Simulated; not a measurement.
# EuMn2As2 (P-3m1): further runs

Runs on EuMn2As2. Level: r2SCAN. Tasks: band structure.

All numbers are computed with an electronic-structure code; they aren't measurements. Logs are shortened: lines on timing, memory, paths and dates and some standing lists are left out, and cuts for length are marked.

### 1 Starting point

The structure is trigonal, space group P-3m1 (No. 164). The conventional cell has a = 4.287 Å, b = 4.287 Å, c = 7.225 Å, α = 90.00°, β = 90.00°, γ = 120.00°. Around Eu (site symmetry -3m) lie 6 As at 3.11 Å. As (site symmetry 3m) is surrounded by 4 Mn at 2.60 to 2.62 Å. Mn (site symmetry 3m) is surrounded by 4 As at 2.60 to 2.62 Å.

### 2 Band structure, r2SCAN, collinear spin, ferromagnetic start

Input file input.yaml:

```yaml
crystal:
  lattice:
    - [4.287, 0.0, 0.0]
    - [-2.1435, 3.712650906, 0.0]
    - [0.0, 0.0, 7.225]
  atoms:
    - { symbol: Eu, position: [0.0, 0.0, 0.0], spin: 7.0 }
    - { symbol: As, position: [0.6666666667, 0.3333333333, 0.74] }
    - { symbol: As, position: [0.3333333333, 0.6666666667, 0.26] }
    - { symbol: Mn, position: [0.6666666667, 0.3333333333, 0.38], spin: 4.0 }
    - { symbol: Mn, position: [0.3333333333, 0.6666666667, 0.62], spin: 4.0 }
hamiltonian:
  xc: r2scan
  pseudopotentials: { kind: paw }
magnetization:
  spin_polarized: true
kpoints:
  mp_grid: { grid: [7, 7, 4] }
  band_path:
    path:
      - [[0.0, 0.0, 0.0], [0.5, 0.0, 0.0], [0.3333333333, 0.3333333333, 0.0], [0.0, 0.0, 0.0], [0.0, 0.0, 0.5], [0.5, 0.0, 0.5], [0.3333333333, 0.3333333333, 0.5], [0.0, 0.0, 0.5]]
      - [[0.5, 0.0, 0.5], [0.5, 0.0, 0.0]]
      - [[0.3333333333, 0.3333333333, 0.0], [0.3333333333, 0.3333333333, 0.5]]
    npoints: 14
scf:
  occupations: { method: fermi_dirac, width: 0.05 }
  n_extra_bands: 12
output:
  forces: true
  stress: true
  eigenvalues: true
  fatbands: true
```

Potentials or basis: built-in PAW.

The run is started by

```sh
$ dft run input.yaml --threads 2 --pin off --max-ram 5632MiB --backend cpu --events-out ev --progress --plain --runs-dir out
```

Standard output:

```text
Warning: the band count 51 (scf.n_extra_bands) hosts the net moment |M| = 15.0000 μB (N_el = 77) but caps the reachable moment at 2·n_bands − N_el = 25.0000 μB, below the 56 bands that the automatic rule leaves for it — a moment growing past the seed, or the majority channel's smearing tail, pins there with fewer empty majority states than that count leaves; raise or omit scf.n_extra_bands unless the cap is intended
Warning: RAYON_NUM_THREADS=2 ignored (pool sized by the plan → 2); use --threads N
Eu: projections on atomic orbitals take those of the free atom [Kr 4d10] 4f7 5s2 5p6 5d0 6s2, of charge +0.00 (hamiltonian.pseudopotentials.projection_atoms); the dataset's partial waves leave at most 1.0e-3 of an orbital's norm unspanned inside its sphere
scf.n_extra_bands = 12 over 39 filled bands (N_el = 77.0): the run solves 51 bands
Engine: dft, x86_64-unknown-linux-gnu
Pseudopotentials: kind: paw
Pseudopotential: Eu, paw, valence charge 17, recommended cutoff 500 eV (meta_gga), Eu.paw
Pseudopotential: As, paw, valence charge 15, recommended cutoff 500 eV (meta_gga), As.paw
Pseudopotential: Mn, paw, valence charge 15, recommended cutoff 500 eV (meta_gga), Mn.paw
Functional definition: r2SCAN
  parameter k0 = 0.174
  parameter k1 = 0.065
  parameter a1 = 4.9479
  exchange = r2scan_x(k0 = k0, k1 = k1, a1 = a1)
  correlation = r2scan_c
Crystal: 5 atoms, lattice volume = 114.994 Å³
Basis set: ecut = 500 eV, 2961 PW (Γ), exchange–correlation on 128×128×216 points (64 copies of the dense FFT grid, shifted against one another)
Bands: 51, of which v1, the nominal top of the filled ones, is band 39 counted from 1 (38 counted from 0)
Symmetry: 12 space group operations
Space group: P-3m1 (ITA 164), of the structure as read, at distance tolerance 4.9e-5 Å
Magnetic group: BNS 164.85 (UNI 1315), of the structure as read, at distance tolerance 4.9e-5 Å
k-points: 28 of 196
Non-local potential: Eu, projectors of the file, l = 0: 3, l = 1: 2, l = 2: 2, l = 3: 3
Non-local potential: As, projectors of the file, l = 0: 2, l = 1: 2, l = 2: 3, l = 3: 1
Non-local potential: Mn, projectors of the file, l = 0: 3, l = 1: 2, l = 2: 3, l = 3: 1
PAW form: soft (Blöchl's): semilocal exchange-correlation on the pseudo side does not see the compensation charge
PAW frozen core: Eu, regenerated for the run's functional (the file was generated under x = pbe(κ = 0.804, μ = 0.2195149727645171), c = pbe(β = 0.06672455060314922))
PAW frozen core: As, regenerated for the run's functional (the file was generated under x = pbe(κ = 0.804, μ = 0.2195149727645171), c = pbe(β = 0.06672455060314922))
PAW frozen core: Mn, regenerated for the run's functional (the file was generated under x = pbe(κ = 0.804, μ = 0.2195149727645171), c = pbe(β = 0.06672455060314922))
PAW one-centre angular grid: Eu, 2702 points (default); XC on 160 Gauss nodes
PAW one-centre angular grid: As, 590 points (default); XC on 160 Gauss nodes
PAW one-centre angular grid: Mn, 590 points (default); XC on 160 Gauss nodes
Initial density: superposition of atomic densities (chi_scale 0.1, normalization cell)
Starting moments: Σ|m| = 15 μB on 3 of 5 sites
Initial wavefunctions: pseudopotential atomic-orbital guess
Functional: x = r2scan, c = r2scan; τ floored in thin density (d = 2e-4 eV/Å³)
iter 1 solved again at ethr=1.91e-3 eV; its pass at ethr=3.10e-3 eV (dr2=1.47e0 eV) is discarded
[... 35 lines left out ...]
SCF iter  30: F=—  HF=-26321.514111 eV  |F-HF|=—  |Δ(HF+E_count)|=   1.33e-6  Δρ=2.13e-5 (↑2.13e-5 ↓9.22e-6)  dr2=1.74e-6  dr2_τ=4.49e-9  dr2_m=9.88e-8  M=16.352 μB ∫|m|=16.529 μB  β_m=1.00  ethr=3.12e-9  ⟨swp⟩=1.5  Hψ=3627  notcnv=0  defer=94  κ⁻¹=5.8e-4(r=4)
SCF iter  31: F=—  HF=-26321.514113 eV  |F-HF|=—  |Δ(HF+E_count)|=   1.35e-6  Δρ=7.64e-6 (↑7.64e-6 ↓7.20e-6)  dr2=3.06e-7  dr2_τ=3.06e-9  dr2_m=1.80e-8  M=16.352 μB ∫|m|=16.529 μB  β_m=1.00  ethr=2.26e-9  ⟨swp⟩=2.1  Hψ=4579  notcnv=0  defer=95  κ⁻¹=4.5e-4(r=5)
SCF iter  32: F=—  HF=-26321.514112 eV  |F-HF|=—  |Δ(HF+E_count)|=   2.19e-7  Δρ=7.18e-6 (↑7.18e-6 ↓4.70e-6)  dr2=1.05e-7  dr2_τ=7.66e-10  dr2_m=9.84e-9  M=16.353 μB ∫|m|=16.529 μB  β_m=1.00  ethr=3.98e-10  ⟨swp⟩=2.7  Hψ=4649  notcnv=0  defer=96  κ⁻¹=2.4e-4(r=6)
SCF iter  33: F=—  HF=-26321.514113 eV  |F-HF|=—  |Δ(HF+E_count)|=   1.46e-7  Δρ=3.89e-6 (↑3.89e-6 ↓2.00e-6)  dr2=3.79e-8  dr2_τ=2.34e-10  dr2_m=3.08e-9  M=16.353 μB ∫|m|=16.529 μB  β_m=1.00  ethr=1.36e-10  ⟨swp⟩=2.0  Hψ=5016  notcnv=0  defer=96  κ⁻¹=8.8e-5(r=7)
SCF iter  34: F=—  HF=-26321.514113 eV  |F-HF|=—  |Δ(HF+E_count)|=   4.58e-8  Δρ=2.57e-6 (↑2.57e-6 ↓1.53e-6)  dr2=1.78e-8  dr2_τ=1.05e-10  dr2_m=1.07e-9  M=16.353 μB ∫|m|=16.529 μB  β_m=1.00  ethr=4.92e-11  ⟨swp⟩=2.0  Hψ=4555  notcnv=0  defer=96  κ⁻¹=7.9e-5(r=8)
SCF iter  35: F=-26321.514113 eV  HF=-26321.514113 eV  |F-HF|=3.27e-8  |Δ(HF+E_count)|=   1.51e-8  Δρ=5.06e-6 (↑5.06e-6 ↓2.27e-6)  dr2=4.61e-8  dr2_τ=1.61e-10  dr2_m=7.43e-9  M=16.353 μB ∫|m|=16.529 μB  ethr=2.31e-11  ⟨swp⟩=6.8  Hψ=12781  notcnv=0
SCF 1 converged in 35 iterations: F = -26321.514113 eV  dr2 = 4.61e-8
WARN: an SCF from ferrimagnetic starting moments (7.00, 0.00, 0.00, -4.29, 4.29 Bohr magnetons, atom by atom) was not made, by what the run has read of turns of its moments that order reads lower: the deck asks for what bars it, or types moments that do (magnetization.spin_polarized, in the input reference, names some of the keys), or the run goes by scf.lower_state_search: light, the default, which as a rule tries one only behind a close that has lost an order of both signs, or on which an open d or half-filled 4f shell of a PAW file has lost a moment that was set nearer to Hund's than to what is left; or, under a Hubbard U, one that names an f shell that the input leaves bare beside given moments, or a larger moment for a shell of low spin that is given one. standard, with a start from the atoms, tries one behind each close (in a relaxation, ahead of its steps or at their end). To set out from that order, type those moments (crystal.atoms[].spin; where shells were raised to Hund's moment, beside crystal.symmetry.detect: false) under scf.lower_state_search: light. The bands of the close that named these starting moments, or of the one ahead of a search that led to it (under cold or Methfessel-Paxton smearing those of the Gaussian ahead of it) read a cost of -619.34 meV for the turn to them, carried on from a small turn (-628.89 by the pairs of d shells alone)
this state was not tested for a lower state beside it, because the mixer in use, unlike msr1, does not test its closes by its own steps (another_mixer; see scf.mixing.algorithm and scf.lower_state_search)
NSCF: frozen V_eff on 129 k-points
SCF converged after 35 iterations
Magnetization: 16.3526 μB (46.6763 up, 30.3237 down)
Absolute magnetization: 16.5335 μB (∫|ρ↑−ρ↓|, with the PAW one-centre terms)
Spin contamination: 0.1452 ħ² per cell (⟨S²⟩ above its minimum at these occupations)
Per-site moments (μB) at R_I (Å): [(6.845839512625345, 1.2817328381193973), (-0.017011621977051625, 1.0729125000000002), (-0.01701162197705075, 1.0729125000000002), (4.2285307543997925, 1.0729125000000002), (4.228530754399793, 1.0729125000000002)]
Free energy (F): -26321.514113 eV
Harris-Foulkes:  -26321.514113 eV  (|F-HF|=3.27e-8)
Internal energy: -26321.485962 eV  (E = F + TS)
E sigma→0 (E₀):  -26321.500037 eV
Entropy (-TS):   -0.028151 eV (-5.630 meV/atom)
Fermi energy:    11.103423 eV
--- Per-component energies (eV) ---
  E_band       = -1125.517951
  E_kinetic    = 1157.431095
  E_local      = -10219.160754  (includes V_loc(G=0)·N_el)
  E_nonlocal   = -362.370493
  E_hartree    = 4698.207651
  E_xc         = -535.415815
  E_vxc        = -711.269362  (∫ρ·V_xc dr)
  E_paw        = -12736.514944  (= ΣΔE_a)
  E_vpaw       = -429.932547  (= ΣTr[D̂ρ^β])
  E_aug_tail   = -0.000021  (compensation charges beyond the density's cutoff)
  E_vtau       = 43.368153  (kinetic-family band-sum trace: ∫τ·v_τ [+ j·A + Jᵃ·Aᵃ] dr)
  E_ewald      = -8320.462523
  E_core_change = -3.200158  (= ΣΔE_core)
  E_smearing   = -0.028151  (= −TS)
  E_closure    = 0.000000  (closes the sum)
  Σ components = -26321.514113   (vs F -26321.514113, Δ=0.00e0)
--- Forces (eV/Å), atoms counted from 1 ---
  atom   1  Eu    -0.00000000     0.00000000     0.00000000
  atom   2  As     0.00000000     0.00000000     0.05017709
  atom   3  As    -0.00000000    -0.00000000    -0.05017709
  atom   4  Mn    -0.00000000     0.00000000    -0.30665331
  atom   5  Mn     0.00000000    -0.00000000     0.30665331
  max |Σ_I F_I| component: 5.55e-17 eV/Å
--- Stress (GPa, compression-positive) ---
       -0.387088       0.000000       0.000000
        0.000000      -0.387088       0.000000
        0.000000      -0.000000      -0.045100
  P = ⅓ Tr σ = -0.2731 GPa (-2.731 kbar)
--- Band table (eV; the first three rows and the last of 56) ---
  k-point 0 ↑: bands = ["-74.7462", "-74.7407", "-42.2529", "-42.2340", "-42.2270", "-42.2270", "-42.2070", "-42.2070", "-31.6527", "-24.8493", "-24.8493", "-24.8493", "-24.8493", "-24.8489", "-24.8486", "-24.8368", "-24.8368", "-24.8366", "-24.8366", "-9.8951", "-9.7780", "-9.7780", "-1.2826", "-0.2432", "5.5480", "6.1380", "6.1380", "6.2542", "6.2542", "6.3316", "6.9915", "6.9915", "7.4698", "7.5452", "7.5452", "9.9858", "9.9858", "10.2853", "10.4764", "10.4764", "10.6870", "10.6870", "10.7015", "10.7409", "11.7641", "11.8810", "11.8810", "11.9745", "12.8146", "13.0850", "13.4273"]
  k-point 1 ↑: bands = ["-74.7462", "-74.7407", "-42.2529", "-42.2340", "-42.2270", "-42.2270", "-42.2070", "-42.2070", "-31.6527", "-24.8494", "-24.8494", "-24.8493", "-24.8493", "-24.8489", "-24.8485", "-24.8368", "-24.8368", "-24.8366", "-24.8366", "-9.8957", "-9.7780", "-9.7780", "-1.1587", "-0.4125", "5.5820", "6.1010", "6.1010", "6.2810", "6.2810", "6.5144", "7.0207", "7.0207", "7.4627", "7.5314", "7.5314", "10.0126", "10.0856", "10.0856", "10.4489", "10.4489", "10.6870", "10.6870", "10.6913", "10.7409", "10.9059", "11.5760", "11.5760", "12.6243", "13.1715", "13.4888", "13.4888"]
  k-point 2 ↑: bands = ["-74.7462", "-74.7407", "-42.2529", "-42.2340", "-42.2270", "-42.2270", "-42.2070", "-42.2070", "-31.6527", "-24.8494", "-24.8494", "-24.8492", "-24.8492", "-24.8489", "-24.8485", "-24.8367", "-24.8367", "-24.8367", "-24.8367", "-9.8963", "-9.7780", "-9.7780", "-0.9179", "-0.6972", "5.6118", "6.0725", "6.0725", "6.3002", "6.3002", "6.7286", "7.0493", "7.0493", "7.4564", "7.5174", "7.5174", "9.6309", "10.2858", "10.2858", "10.3369", "10.3369", "10.6533", "10.6870", "10.6870", "10.7409", "10.7556", "11.3118", "11.3118", "12.5640", "13.3110", "13.4685", "13.4685"]
  k-point 27 ↓: bands = ["-68.7951", "-68.7939", "-36.3207", "-36.3188", "-36.3041", "-36.2810", "-36.2775", "-36.2718", "-27.9645", "-24.8479", "-24.8478", "-24.8475", "-24.8464", "-24.8458", "-24.8457", "-24.8367", "-24.8366", "-24.8365", "-24.8365", "-7.3038", "-7.2327", "-7.1966", "-0.1763", "-0.0088", "6.7315", "6.7500", "7.6840", "7.7397", "8.3710", "8.4360", "11.1600", "11.6122", "11.6329", "11.8319", "12.4284", "12.7516", "12.8549", "13.2450", "13.2786", "14.0761", "14.8887", "14.9520", "15.8931", "16.3968", "16.5314", "16.8279", "17.0748", "17.0905", "17.1228", "17.2106", "17.2643"]
```

Run time: 1.8 min. Hardware: 2 threads of Intel Xeon Platinum 8375C at 2.90GHz (Ice Lake), shared host; peak memory 1.2 GiB.

What came out:

* Free energy: -26321.5141 eV
* Pressure: -0.3 GPa
* Largest force: 0.307 eV/Å
* Band gap on the k mesh: none (metal or under the smearing width)
* Net moment: 16.35 μB per cell
* Absolute moment: 16.53 μB per cell
* Site moments: Eu +6.85; As -0.02; Mn +4.23 μB

Forces in eV/Å, atoms in the order of the input:
```
Eu   0.000  0.000  0.000
As   0.000  0.000  0.050
As   0.000  0.000 -0.050
Mn   0.000  0.000 -0.307
Mn   0.000  0.000  0.307
```

Levels at the corners of the path, in eV from the Fermi level:
Spin up:
```tsv
point	band 43	band 44	band 45	band 46	band 47	band 48	band 49	band 50	band 51
Γ	-0.40	-0.36	0.66	0.78	0.78	0.87	1.71	1.98	2.32
M	-0.40	-0.39	-0.37	-0.30	-0.25	1.24	3.20	3.29	4.39
K	-0.41	-0.39	-0.36	-0.36	-0.33	2.88	3.26	3.26	3.46
Γ	-0.40	-0.36	0.66	0.78	0.78	0.87	1.71	1.98	2.32
A	-0.42	-0.36	-0.35	0.21	0.21	1.46	2.21	2.37	2.37
L	-0.40	-0.39	-0.34	-0.07	0.03	0.91	2.36	2.54	3.65
H	-0.39	-0.39	-0.35	-0.35	-0.34	2.29	2.29	3.39	4.70
A	-0.42	-0.36	-0.35	0.21	0.21	1.46	2.21	2.37	2.37
L	-0.40	-0.39	-0.34	-0.07	0.03	0.91	2.36	2.54	3.65
M	-0.40	-0.39	-0.37	-0.30	-0.25	1.24	3.20	3.29	4.39
K	-0.41	-0.39	-0.36	-0.36	-0.33	2.88	3.26	3.26	3.46
H	-0.39	-0.39	-0.35	-0.35	-0.34	2.29	2.29	3.39	4.70
```
Spin down:
| point | band 28 | band 29 | band 30 | band 31 | band 32 | band 33 |
| --- | --- | --- | --- | --- | --- | --- |
| Γ | -2.42 | -2.42 | -2.35 | 0.46 | 0.46 | 1.38 |
| M | -2.89 | -2.72 | -2.49 | -0.42 | 0.55 | 0.65 |
| K | -2.94 | -2.74 | -2.74 | -0.09 | 0.52 | 0.82 |
| Γ | -2.42 | -2.42 | -2.35 | 0.46 | 0.46 | 1.38 |
| A | -2.77 | -2.30 | -2.30 | 0.72 | 0.72 | 1.36 |
| L | -2.80 | -2.52 | -2.39 | 0.18 | 0.25 | 0.47 |
| H | -3.49 | -2.70 | -2.70 | 0.04 | 0.58 | 0.58 |
| A | -2.77 | -2.30 | -2.30 | 0.72 | 0.72 | 1.36 |
| L | -2.80 | -2.52 | -2.39 | 0.18 | 0.25 | 0.47 |
| M | -2.89 | -2.72 | -2.49 | -0.42 | 0.55 | 0.65 |
| K | -2.94 | -2.74 | -2.74 | -0.09 | 0.52 | 0.82 |
| H | -3.49 | -2.70 | -2.70 | 0.04 | 0.58 | 0.58 |

Caveat: the magnetic or orbital state may not be the lowest; spin-orbit coupling is left out, which moves the levels of the heavy elements; without U or exact exchange the f levels are misplaced, which can close gaps and shift moments and volumes; only a ferromagnetic start was run, and an antiferromagnetic order may lie lower in energy; the PAW data sets come from PBE, with cores solved anew for the run's functional, which leaves a small shift of forces and pressure. The state reached can hang on the start; a lower one may exist.

(Part 1 of 2 ends here.)
